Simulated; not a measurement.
Computed with an electronic-structure code, DFT PBE, scalar-relativistic, plane waves, PAW. Settings: cutoff 420 eV, Γ-centred meshes spaced at most about 0.3 Å⁻¹, and about 0.25 Å⁻¹ or finer for metals (2π included), Gaussian smearing. No spin polarisation.

All energies are static (0 K, no zero-point motion).

Two forms of LiBe were relaxed alike.

A.

```
CELL_PARAMETERS angstrom
2.62835 0.00000 0.00000
0.00000 2.71392 0.00000
0.00000 0.00000 6.79156
ATOMIC_POSITIONS crystal
Li 0.50000 0.00000 0.17375
Li 0.00000 0.50000 0.82625
Be 0.50000 0.00000 0.57066
Be 0.00000 0.50000 0.42934
```

B.

```
CELL_PARAMETERS angstrom
2.39412 0.00000 0.00000
-1.19706 2.07336 0.00000
0.00000 0.00000 4.35652
ATOMIC_POSITIONS crystal
Li 0.00000 0.00000 0.00000
Be 0.66667 0.33333 0.50000
```

**Question.** Which is lower in energy, and by how much?

**Answer.** A is lower, by 130 meV/atom. A has space group Pmmn (No. 59), 12.1 Å³/atom and no gap on its mesh; B has Li and Be ordered on hcp sites, space group P-6m2 (No. 187), 10.8 Å³/atom and no gap. Counting all near atoms (those within 1.25 times the shortest distance at each site; a plus sign parts nearer from farther groups), A has Li 9+4, Be 4+6 and B has Li 12, Be 12. The lower one is the more open, so pressure narrows the difference. Even the lower one lies +0.14 eV/atom against the reference forms of the elements (uncorrected), so neither is stable at this level. Origin: A, reached from a Materials Project cell (its symmetry changed); B, invented.

Cells relaxed within their symmetry can be saddle points.
